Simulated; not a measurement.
Two states of Mn₂GeO₄

```
Mn Ge O
1.0
     5.29335    0.00000    0.00000
     0.00000    9.32925    0.00000
     0.00000    0.00000    2.97160
Mn Ge O
4 2 8
Cartesian
  0.3292 3.0059 1.4858
  4.9641 6.3234 1.4858
  2.9759 1.6587 1.4858
  2.3174 7.6705 1.4858
  0.0000 0.0000 0.0000
  2.6467 4.6646 0.0000
  1.2148 0.4040 1.4858
  4.0785 8.9253 1.4858
  3.8615 4.2607 1.4858
  1.4319 5.0686 1.4858
  1.9702 2.9303 0.0000
  3.3232 6.3989 0.0000
  4.6169 1.7343 0.0000
  0.6765 7.5949 0.0000
```

Level: PBE, with U_eff = 2.19 eV on Mn d (all-electron-ortho-atomic projectors); 420 eV; 4×2×6 Γ-centred mesh; methfessel-paxton occupations (width 0.0328 eV); the program, fixed geometry.

State A: Mn1 up, Mn2 up, Mn3 up, Mn4 down (collinear spin). State B: Mn1 down, Mn2 down, Mn3 up, Mn4 up (collinear spin).

Task: Which state is lower, and how do they differ?

Result: State B is lower by 8.8 meV an atom at zero smearing.

| state | free energy (meV/atom) | largest moment in a small sphere (μB) | net moment (μB/cell) | gap on mesh (eV) | pressure (GPa) | largest force (eV/Å) |
| --- | --- | --- | --- | --- | --- | --- |
| A | 8.8 | 4.17 | 10.00 | 0.84 | 4.9 | 0.53 |
| B | 0.0 | 4.14 | 0.00 | 1.49 | 4.4 | 0.53 |

Origin: a database entry at a rescaled volume.

Run times: of two timed runs behind this (inputs of 14 atoms), the shorter needed 1.7 min of wall time and the longer 3.1 min, on 2 threads of Arm Neoverse V1. Launch command: `dft run input.yaml --threads 2 --pin off --max-ram 5120MiB --backend cpu --events-out ev --progress --plain --runs-dir out`. The hosts were shared with other jobs. The program was a development build.
